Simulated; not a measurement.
# MnPd (P4/mmm): further runs

Aim: see how the results for MnPd move with the level of theory and the settings. Levels: LDA, PBEsol, RPBE. Tasks: band structure.

All numbers are computed with an electronic-structure code; they aren't measurements. Logs are shortened: lines on timing, memory, paths and dates and some standing lists are left out, and cuts for length are marked.

**1. The crystal as given**

It takes space group P4/mmm (No. 123, tetragonal). Conventional cell: a = 2.877 Å, b = 2.877 Å, c = 3.585 Å, α = 90.00°, β = 90.00°, γ = 90.00°. Around Pd (site symmetry 4/mmm) lie 8 Mn at 2.71 Å and 4 Pd at 2.88 Å. Around Mn (site symmetry 4/mmm) lie 8 Pd at 2.71 Å and 4 Mn at 2.88 Å.

**2. Band structure, LDA, non-collinear spin, ferromagnetic start, spin-orbit coupling**

input.yaml reads:

```yaml
crystal:
  lattice:
    - [2.877, 0.0, 0.0]
    - [0.0, 2.877, 0.0]
    - [0.0, 0.0, 3.585]
  atoms:
    - { symbol: Pd, position: [0.5, 0.5, 0.5] }
    - { symbol: Mn, position: [0.0, 0.0, 0.0], spin: 3.999, spin_axis: [2.309, 2.309, 2.309] }
hamiltonian:
  xc: lda
  pseudopotentials: { kind: paw_fr }
magnetization:
  noncollinear: true
  spin_orbit: true
kpoints:
  mp_grid: { grid: [7, 7, 6] }
  band_path:
    path:
      - [[0.0, 0.0, 0.0], [0.0, 0.5, 0.0], [0.5, 0.5, 0.0], [0.0, 0.0, 0.0], [0.0, 0.0, 0.5], [0.0, 0.5, 0.5], [0.5, 0.5, 0.5], [0.0, 0.0, 0.5]]
      - [[0.0, 0.5, 0.0], [0.0, 0.5, 0.5]]
      - [[0.5, 0.5, 0.0], [0.5, 0.5, 0.5]]
    npoints: 14
scf:
  occupations: { method: fermi_dirac, width: 0.05 }
  n_extra_bands: 6
output:
  forces: true
  stress: true
  eigenvalues: true
  fatbands: true
  write_density: true
  write_potential: true
  elf: true
  volumetric_format: npy
```

Potentials or basis: built-in PAW.

Launch:

```bash
$ dft run input.yaml --threads 2 --pin off --max-ram 5632MiB --backend cpu --events-out ev --progress --plain --runs-dir out
```

Output:

```text
Warning: output.stress: scf.convergence.dr2_threshold = 1e-7 eV (the SCF's general default) is looser than the 2e-10 eV advised for a printed stress (1e-10 eV for each atom of the cell: 2). What an SCF threshold leaves in a stress goes as its square root, and in the free energy as the threshold itself, and one threshold admits the most on a small cell: of the crystals measured, under no hybrid functional and no lock of the moments, on runs that ended without the residual-converged pass, on stresses that held no estimate of that error, the worst erred by over 100 MPa in a component at 1e-7 eV an atom and by under 5 at 1e-10. Set scf.convergence.dr2_threshold to 2e-10 eV or tighter. The threshold is an SCF's pass mark: one that does not reach it within its budget of iterations ends unconverged, or closes short of it on a stop that the run arms, and scf.convergence.dr2_threshold's page says what that costs each kind of run
Warning: RAYON_NUM_THREADS=2 ignored (pool sized by the plan → 2); use --threads N
scf.n_extra_bands = 6 over 33 filled bands (N_el = 33.0): the run solves 39 bands
Engine: dft, x86_64-unknown-linux-gnu
Pseudopotentials: kind: paw_fr
Pseudopotential: Pd, paw_fr, valence charge 18, recommended cutoff 420 eV (normal), Pd.paw#standard-fr
Pseudopotential: Mn, paw_fr, valence charge 15, recommended cutoff 420 eV (normal), Mn.paw#standard-fr
Functional definition: SPW92
  exchange = slater_x
  correlation = pw_c
Crystal: 2 atoms, lattice volume = 29.674 Å³
Basis set: ecut = 420 eV, 575 PW (Γ)
Bands: 39, of which v1, the nominal top of the filled ones, is band 33 counted from 1 (32 counted from 0)
Symmetry: 2 space group operations + 2 with time reversal
Magnetic group: BNS 12.62 (UNI 69), of the structure as read, at distance tolerance 3.1e-5 Å
k-points: 88 of 294 (time reversal used)
Projection manifold: j_resolved (fully-relativistic pseudo-atomic orbitals)
Non-local potential: Pd, projectors of the file, l = 0: 2, l = 1: 4, l = 2: 4, l = 3: 2
Non-local potential: Mn, projectors of the file, l = 0: 3, l = 1: 4, l = 2: 6, l = 3: 2
PAW form: soft (Blöchl's): semilocal exchange-correlation on the pseudo side does not see the compensation charge
PAW frozen core: Pd, regenerated for the run's functional, and the local potential with it (the file was generated under x = pbe(κ = 0.804, μ = 0.2195149727645171), c = pbe(β = 0.06672455060314922))
PAW frozen core: Mn, regenerated for the run's functional, and the local potential with it (the file was generated under x = pbe(κ = 0.804, μ = 0.2195149727645171), c = pbe(β = 0.06672455060314922))
PAW one-centre angular grid: Pd, 590 points (default); XC on 64 Gauss nodes
PAW one-centre angular grid: Mn, 590 points (default); XC on 64 Gauss nodes
Initial density: superposition of atomic densities (chi_scale 0.1, normalization cell)
Starting moments: Σ|m| = 3.999 μB on 1 of 2 sites
Initial wavefunctions: pseudopotential atomic-orbital guess
Functional: x = slater, c = lda
SCF iter   1: F=—  HF=-10695.189991 eV  |F-HF|=—  |Δ(HF+E_count)|=         —  Δρ=5.23e-1  dr2=1.25e2  dr2_m=5.69e0  ethr=3.10e-3  |M|=1.75e0 ∫|m|=1.83e0 μB  |m|>n=0.0e0 m-floor=0.0e0 τ_xc=6.2e-17  β_m=0.30  ⟨swp⟩=8.9  Hψ=17411  notcnv=0
preconditioner: auto → none  [metal: Δε(μ)=0.008 eV  Ē_g=4.277 eV  σ=0.050 eV  W_gap=0.04  n_scr=6 (ndim 8)  ℏωp=28.1 eV  f_vac=0.000  D(μ)=3.20/eV (n_scr^D=40)  sad-step TF]
SCF iter   2: F=—  HF=-10690.587493 eV  |F-HF|=—  |Δ(HF+E_count)|=    4.60e0  Δρ=3.16e-1  dr2=2.63e1  dr2_m=1.08e0  ethr=3.10e-3  |M|=2.69e0 ∫|m|=2.71e0 μB  |m|>n=0.0e0 m-floor=0.0e0 τ_xc=4.9e-17  β_m=0.30  ⟨swp⟩=4.1  Hψ=9598  notcnv=0  defer=5
SCF iter   3: F=—  HF=-10687.607385 eV  |F-HF|=—  |Δ(HF+E_count)|=    2.98e0  Δρ=6.67e-2  dr2=1.10e0  dr2_m=5.59e-1  ethr=3.10e-3  |M|=3.92e0 ∫|m|=3.93e0 μB  |m|>n=0.0e0 m-floor=0.0e0 τ_xc=3.3e-17  β_m=1.00  ⟨swp⟩=4.0  Hψ=8145  notcnv=0  defer=13
SCF iter   4: F=—  HF=-10687.468713 eV  |F-HF|=—  |Δ(HF+E_count)|=   1.39e-1  Δρ=3.60e-2  dr2=3.29e-1  dr2_m=5.88e-2  ethr=3.10e-3  |M|=4.21e0 ∫|m|=4.23e0 μB  |m|>n=0.0e0 m-floor=0.0e0 τ_xc=8.5e-17  β_m=1.00  ⟨swp⟩=2.0  Hψ=4564  notcnv=0  defer=16
SCF iter   5: F=—  HF=-10687.525354 eV  |F-HF|=—  |Δ(HF+E_count)|=   5.66e-2  Δρ=7.78e-3  dr2=9.34e-3  dr2_m=9.66e-3  ethr=9.98e-4  |M|=4.30e0 ∫|m|=4.32e0 μB  |m|>n=0.0e0 m-floor=0.0e0 τ_xc=8.7e-17  β_m=0.30  ⟨swp⟩=2.5  Hψ=5528  notcnv=0  defer=16
Mixer restart at iter 5: flushing history
spin-set hold released at iteration 5 (site moments contracting): the magnetisation degrees of freedom join the quasi-Newton model from the next iteration; the mixer history was flushed
SCF iter   6: F=—  HF=-10687.631124 eV  |F-HF|=—  |Δ(HF+E_count)|=   1.06e-1  Δρ=8.21e-3  dr2=5.05e-3  dr2_m=1.37e-2  ethr=2.83e-5  |M|=4.34e0 ∫|m|=4.36e0 μB  |m|>n=0.0e0 m-floor=0.0e0 τ_xc=7.6e-17  β_m=0.64  ⟨swp⟩=2.0  Hψ=6146  notcnv=0  defer=20
SCF iter   7: F=—  HF=-10687.833385 eV  |F-HF|=—  |Δ(HF+E_count)|=   2.02e-1  Δρ=4.28e-2  dr2=7.76e-1  dr2_m=7.64e-3  ethr=1.53e-5  |M|=4.35e0 ∫|m|=4.39e0 μB  |m|>n=0.0e0 m-floor=0.0e0 τ_xc=5.7e-17  β_m=0.38  ⟨swp⟩=3.1  Hψ=8561  notcnv=0  defer=20  recentre
SCF iter   8: F=—  HF=-10687.747456 eV  |F-HF|=—  |Δ(HF+E_count)|=   8.59e-2  Δρ=9.54e-3  dr2=3.10e-2  dr2_m=1.79e-3  ethr=1.53e-5  |M|=4.38e0 ∫|m|=4.41e0 μB  |m|>n=0.0e0 m-floor=0.0e0 τ_xc=5.8e-17  β_m=0.35  ⟨swp⟩=2.9  Hψ=8113  notcnv=0  defer=20
SCF iter   9: F=—  HF=-10687.743196 eV  |F-HF|=—  |Δ(HF+E_count)|=   4.26e-3  Δρ=2.24e-3  dr2=1.45e-4  dr2_m=1.02e-3  ethr=1.53e-5  |M|=4.38e0 ∫|m|=4.41e0 μB  |m|>n=0.0e0 m-floor=0.0e0 τ_xc=5.7e-17  β_m=0.44  ⟨swp⟩=2.1  Hψ=6304  notcnv=0  defer=20
SCF iter  10: F=—  HF=-10687.743802 eV  |F-HF|=—  |Δ(HF+E_count)|=   6.05e-4  Δρ=8.49e-4  dr2=1.20e-5  dr2_m=1.45e-4  ethr=4.39e-7  |M|=4.38e0 ∫|m|=4.41e0 μB  |m|>n=0.0e0 m-floor=0.0e0 τ_xc=5.8e-17  β_m=0.53  ⟨swp⟩=2.0  Hψ=6113  notcnv=0  defer=20
SCF iter  11: F=—  HF=-10687.743827 eV  |F-HF|=—  |Δ(HF+E_count)|=   2.51e-5  Δρ=6.48e-5  dr2=1.43e-6  dr2_m=2.30e-7  ethr=3.63e-8  |M|=4.38e0 ∫|m|=4.41e0 μB  |m|>n=0.0e0 m-floor=0.0e0 τ_xc=5.8e-17  β_m=0.57  ⟨swp⟩=2.0  Hψ=6112  notcnv=0  defer=20
SCF iter  12: F=—  HF=-10687.743833 eV  |F-HF|=—  |Δ(HF+E_count)|=         —  Δρ=3.16e-5  dr2=2.93e-8  dr2_m=1.74e-7  ethr=4.34e-9  |M|=4.38e0 ∫|m|=4.41e0 μB  |m|>n=0.0e0 m-floor=0.0e0 τ_xc=6.0e-17  β_m=0.57  ⟨swp⟩=4.5  Hψ=10882  notcnv=0  defer=20
SCF iter  13: F=—  HF=-10687.743852 eV  |F-HF|=—  |Δ(HF+E_count)|=   1.85e-5  Δρ=1.03e-4  dr2=3.60e-8  dr2_m=1.45e-6  ethr=8.88e-11  |M|=4.38e0 ∫|m|=4.41e0 μB  |m|>n=0.0e0 m-floor=0.0e0 τ_xc=5.5e-17  β_m=0.57  ⟨swp⟩=19.1  Hψ=46943  notcnv=0
SCF iter  14: F=—  HF=-10687.743867 eV  |F-HF|=—  |Δ(HF+E_count)|=   1.59e-5  Δρ=1.31e-4  dr2=7.48e-8  dr2_m=2.39e-6  ethr=8.88e-11  |M|=4.38e0 ∫|m|=4.41e0 μB  |m|>n=0.0e0 m-floor=0.0e0 τ_xc=4.6e-17  β_m=0.24  ⟨swp⟩=18.4  Hψ=44884  notcnv=0
SCF iter  15: F=—  HF=-10687.743895 eV  |F-HF|=—  |Δ(HF+E_count)|=   2.76e-5  Δρ=9.42e-5  dr2=7.24e-8  dr2_m=1.23e-6  ethr=8.88e-11  |M|=4.38e0 ∫|m|=4.41e0 μB  |m|>n=0.0e0 m-floor=0.0e0 τ_xc=3.4e-17  β_m=0.36  ⟨swp⟩=19.8  Hψ=49007  notcnv=0
SCF iter  16: F=—  HF=-10687.743910 eV  |F-HF|=—  |Δ(HF+E_count)|=   1.46e-5  Δρ=6.77e-5  dr2=5.56e-8  dr2_m=6.41e-7  ethr=8.88e-11  |M|=4.38e0 ∫|m|=4.41e0 μB  |m|>n=0.0e0 m-floor=0.0e0 τ_xc=9.4e-18  β_m=0.78  ⟨swp⟩=19.9  Hψ=49411  notcnv=0
SCF iter  17: F=—  HF=-10687.743911 eV  |F-HF|=—  |Δ(HF+E_count)|=   1.23e-6  Δρ=4.56e-5  dr2=8.84e-7  dr2_m=1.83e-8  ethr=8.88e-11  |M|=4.38e0 ∫|m|=4.41e0 μB  |m|>n=0.0e0 m-floor=0.0e0 τ_xc=5.2e-18  β_m=0.71  ⟨swp⟩=16.6  Hψ=40762  notcnv=0
SCF iter  18: F=—  HF=-10687.743911 eV  |F-HF|=—  |Δ(HF+E_count)|=   2.45e-7  Δρ=4.42e-5  dr2=7.88e-7  dr2_m=4.14e-8  ethr=8.88e-11  |M|=4.38e0 ∫|m|=4.41e0 μB  |m|>n=0.0e0 m-floor=0.0e0 τ_xc=6.3e-18  β_m=0.52  ⟨swp⟩=4.4  Hψ=10875  notcnv=0
SCF iter  19: F=-10687.743911 eV  HF=-10687.743911 eV  |F-HF|=3.15e-8  |Δ(HF+E_count)|=   4.24e-7  Δρ=1.51e-5  dr2=4.98e-8  dr2_m=3.27e-8  ethr=8.88e-11  |M|=4.38e0 ∫|m|=4.41e0 μB  |m|>n=0.0e0 m-floor=0.0e0 τ_xc=2.1e-18  ⟨swp⟩=7.1  Hψ=31377  notcnv=0
SCF 1 converged in 19 iterations: F = -10687.743911 eV  dr2 = 4.98e-8
NSCF: frozen V_eff on 129 k-points
SCF converged after 19 iterations
Magnetization: |M| = 4.3756 μB,  M = (-0.0626, -0.0626, +4.3747) μB
Absolute magnetization: 4.4117 μB (∫|m|, with the PAW one-centre terms)
Moment direction: turned by 0.9756 rad
  site 0: m = (-0.0054, -0.0054, +0.3768) μB, |m| = 0.3768 μB  (R = 1.12 Å)
  site 1: m = (-0.0550, -0.0550, +3.8423) μB, |m| = 3.8431 μB  (R = 1.12 Å)
Free energy (F): -10687.743911 eV
Harris-Foulkes:  -10687.743911 eV  (|F-HF|=3.15e-8)
Internal energy: -10687.734871 eV  (E = F + TS)
E sigma→0 (E₀):  -10687.739391 eV
Entropy (-TS):   -0.009040 eV (-4.520 meV/atom)
Fermi energy:    16.998523 eV
--- Per-component energies (eV) ---
  E_band       = -399.412302
  E_kinetic    = 814.012912
  E_local      = -3701.139160  (includes V_loc(G=0)·N_el)
  E_nonlocal   = 473.022964
  E_hartree    = 1502.082518
  E_xc         = -279.087322
  E_vxc        = -354.692546  (∫ρ·V_xc dr)
  E_paw        = -4869.808487  (= ΣΔE_a)
  E_vpaw       = -634.774941  (= ΣTr[D̂ρ^β])
  E_aug_tail   = 0.000185  (compensation charges beyond the density's cutoff)
  E_ewald      = -4627.888324
  E_core_change = 1.069844  (= ΣΔE_core)
  E_smearing   = -0.009040  (= −TS)
  E_closure    = -0.000000  (closes the sum)
  Σ components = -10687.743911   (vs F -10687.743911, Δ=0.00e0)
--- Forces (eV/Å), atoms counted from 1 ---
  atom   1  Pd     0.00000000    -0.00000000     0.00000000
  atom   2  Mn     0.00000000    -0.00000000     0.00000000
  max |Σ_I F_I| component: 2.82e-18 eV/Å
--- Stress (GPa, compression-positive) ---
       -8.445491       0.000019      -0.000195
        0.000019      -8.445491      -0.000195
       -0.000174      -0.000174     -12.790079
  P = ⅓ Tr σ = -9.8937 GPa (-98.937 kbar)
--- Band table (eV; the first three rows and the last of 88) ---
  k-point 0: bands = ["-67.5293", "-67.2202", "-63.2661", "-59.2420", "-36.3258", "-36.2292", "-32.8498", "-32.4666", "-31.9712", "-31.7764", "-31.7736", "-31.7021", "-31.5254", "-28.7363", "-28.3458", "-27.9920", "9.0168", "9.5943", "11.6245", "11.8298", "12.3837", "12.4924", "13.7589", "13.8771", "14.5321", "14.5755", "14.8000", "14.9223", "15.5407", "15.6914", "16.2790", "16.4889", "16.6262", "17.4303", "18.3417", "19.3492", "19.3547", "19.4290", "20.7385"]
  k-point 1: bands = ["-67.5291", "-67.2200", "-63.2661", "-59.2420", "-36.3258", "-36.2292", "-32.8500", "-32.4639", "-31.9602", "-31.7848", "-31.7827", "-31.7028", "-31.5247", "-28.7370", "-28.3501", "-27.9927", "9.3921", "9.9672", "11.7659", "11.9665", "12.5099", "12.5797", "13.8601", "13.9825", "14.4066", "14.5997", "14.7855", "14.9925", "15.5730", "15.5868", "16.1769", "16.1960", "16.3334", "17.2630", "18.0684", "19.0364", "19.1552", "19.1854", "19.3018"]
  k-point 2: bands = ["-67.5288", "-67.2198", "-63.2662", "-59.2420", "-36.3259", "-36.2294", "-32.8503", "-32.4582", "-31.9326", "-31.8123", "-31.7960", "-31.7041", "-31.5233", "-28.7384", "-28.3586", "-27.9941", "10.4214", "10.9662", "12.0131", "12.3241", "12.7660", "12.7719", "13.9810", "14.1481", "14.2929", "14.6439", "14.8460", "15.2099", "15.3371", "15.5501", "15.5853", "15.7396", "15.9066", "16.6720", "16.6853", "16.9131", "18.5923", "18.6598", "18.8729"]
  k-point 87: bands = ["-67.5097", "-67.2005", "-63.2516", "-59.2251", "-36.3854", "-36.2817", "-32.9213", "-32.4451", "-31.9942", "-31.9592", "-31.8267", "-31.7257", "-31.6536", "-28.8204", "-28.3450", "-28.0842", "12.3707", "12.6127", "12.6671", "12.8587", "13.0267", "13.2102", "13.5027", "13.8669", "13.8935", "15.1742", "15.4406", "15.4563", "15.7715", "15.8980", "15.9949", "16.1047", "16.2686", "17.1613", "19.0148", "19.6553", "22.3004", "22.3774", "23.5636"]
```

Wall time 20 s (2 threads of AMD EPYC 9R45 (Zen 5), shared host); peak memory 0.63 GiB.

What came out:

* Free energy: -10687.7439 eV
* Pressure: -9.9 GPa
* Band gap on the k mesh: none (metal or under the smearing width)
* Net moment: 4.38 μB per cell
* Absolute moment: 4.41 μB per cell

Stress tensor (GPa, compression positive):
```
 -8.45   0.00   0.00
  0.00  -8.45   0.00
  0.00   0.00 -12.79
```

Levels at the corners of the path, in eV from the Fermi level:
```tsv
point	band 30	band 31	band 32	band 33	band 34	band 35	band 36	band 37
Γ	-1.31	-0.72	-0.51	-0.37	0.43	1.34	2.35	2.36
X	-1.99	-1.76	-1.63	0.07	0.12	0.27	0.83	1.21
M	-0.29	-0.18	0.93	1.08	1.24	1.70	1.89	2.30
Γ	-1.31	-0.72	-0.51	-0.37	0.43	1.34	2.35	2.36
Z	-1.75	-1.58	-1.51	-1.46	-1.39	-1.29	-0.27	1.37
R	-0.49	-0.48	-0.45	-0.06	0.26	0.41	0.41	0.77
A	-0.94	-0.76	-0.58	-0.49	-0.42	2.05	2.84	6.83
Z	-1.75	-1.58	-1.51	-1.46	-1.39	-1.29	-0.27	1.37
X	-1.99	-1.76	-1.63	0.07	0.12	0.27	0.83	1.21
R	-0.49	-0.48	-0.45	-0.06	0.26	0.41	0.41	0.77
M	-0.29	-0.18	0.93	1.08	1.24	1.70	1.89	2.30
A	-0.94	-0.76	-0.58	-0.49	-0.42	2.05	2.84	6.83
```

Moments on the atoms (μB; x, y, z):
```
Pd  -0.01 -0.01  0.39
Mn  -0.05 -0.05  3.61
```

Caveat: the PAW data sets come from PBE, with cores solved anew for the run's functional, which leaves a small shift of forces and pressure; the thresholds are loose for stress.

(Continued in part 2 of 2.)
